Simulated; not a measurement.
## Clamped-ion strain scan in ZnO

The calculation used an electronic-structure code, DFT PBE, scalar-relativistic, plane waves, PAW. The runs took a 420 eV cutoff, a Γ-centred 12×12×6 mesh and Gaussian smearing (0.05 eV). No spin polarisation. Energies are free energies at this smearing, counted from the undisturbed cell; pressure is positive in compression.

The starting cell (relaxed at this level):

```
CELL_PARAMETERS angstrom
3.27948 0.00000 0.00000
-1.63974 2.84011 0.00000
0.00000 0.00000 5.29313
ATOMIC_POSITIONS crystal
Zn 0.33333 0.66667 0.00150
Zn 0.66667 0.33333 0.50150
O 0.33333 0.66667 0.38060
O 0.66667 0.33333 0.88060
```

The cell is strained by ε times the Voigt pattern (0, 0, 0, 1, 0, 0) (xx, yy, zz, yz, xz, xy; engineering shear) with fractional coordinates fixed.

| ε | ΔE (meV/atom) |
| --- | --- |
| -0.0400 | 3.1 |
| -0.0200 | 0.8 |
| 0.0000 | 0.0 |
| 0.0050 | 0.0 |
| 0.0100 | 0.2 |
| 0.0150 | 0.4 |
| 0.0250 | 1.2 |
| 0.0300 | 1.8 |
| 0.0350 | 2.4 |

Problem. Predict the gap on the mesh (eV) at each point.

Solution.
```csv
ε,gap on the mesh (eV)
-0.0400,0.71
-0.0200,0.73
0.0000,0.74
0.0050,0.74
0.0100,0.74
0.0150,0.74
0.0250,0.73
0.0300,0.73
0.0350,0.72
```

Cost: 9 runs of about 2.5 core-minutes in all, on Intel Xeon Platinum 8488C (Sapphire Rapids) (shared hosts).